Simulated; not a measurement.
The system is HoAu2.

```
Au Ho
1.0
    -1.83850    1.83850    4.47000
     1.83850   -1.83850    4.47000
     1.83850    1.83850   -4.47000
Au Ho
2 1
Cartesian
  0.0000 0.0000 5.9630
  0.0000 0.0000 2.9770
  0.0000 0.0000 0.0000
```

Alike in all runs: program unnamed; functional PBEsol; potentials or basis built-in PAW; cutoff 420 eV (not typed: the program's choice for these potentials); k mesh 9 × 9 × 9; occupations fermi-dirac, width 0.05 eV.

**Question.** Only the start or the spin constraint differs. Which run ends lowest in energy?
A. collinear spin, ferromagnetic start of up to 3 μB; fixed moment 3
B. collinear spin, ferromagnetic start of up to 4 μB; fixed moment 4
C. collinear spin, ferromagnetic start of up to 6 μB; fixed moment 6
D. collinear spin, ferromagnetic start of up to 2 μB; fixed moment 2
E. collinear spin, ferromagnetic start of up to 5 μB; fixed moment 5
F. collinear spin, ferromagnetic start of up to 1 μB; fixed moment 1

**Answer.** B.

| start | free energy over the lowest (meV/atom) | net moment (μB) | site or absolute moments (μB) | gap |
| --- | --- | --- | --- | --- |
| collinear spin, ferromagnetic start of up to 2 μB; fixed moment 2 | 278.2 | 2.00 | Au -0.16; Ho +2.78 | - |
| collinear spin, program default start; fixed moment 0 | 816.9 | 0.00 | - | - |
| collinear spin, ferromagnetic start of up to 1 μB; fixed moment 1 | 542.7 | 1.00 | Au -0.09; Ho +1.48 | - |
| collinear spin, ferromagnetic start of up to 8 μB; fixed moment 8 | 2019.0 | 8.00 | Au +0.69; Ho +5.10 | - |
| collinear spin, ferromagnetic start of up to 5 μB; fixed moment 5 | 259.6 | 5.00 | Au +0.18; Ho +4.05 | - |
| collinear spin, ferromagnetic start of up to 4 μB; fixed moment 4 | 0.0 | 4.00 | Au +0.03; Ho +3.76 | - |
| collinear spin, ferromagnetic start of up to 3 μB; fixed moment 3 | 35.0 | 3.00 | Au -0.09; Ho +3.45 | - |
| collinear spin, ferromagnetic start of up to 6 μB; fixed moment 6 | 647.9 | 6.00 | Au +0.32; Ho +4.44 | - |

All polarised runs hold their moment fixed, so the table maps the energy against it. A still lower state may exist.

Caveats: the magnetic or orbital state may not be the lowest; the total moment is fixed, so each spin has its own Fermi level; without U or exact exchange the f levels are misplaced, which can close gaps and shift moments and volumes.

Run times: 8 timed runs behind this (PBEsol single point; inputs of 3 atoms) needed 18 s to 3.5 min of wall time each (median 37 s), on 2 threads of Arm Neoverse V1. Launch command: `dft run input.yaml --threads 2 --pin off --max-ram 5632MiB --backend cpu --events-out ev --progress --plain --runs-dir out`. The hosts were shared, so the times are rough. The program was a development build.
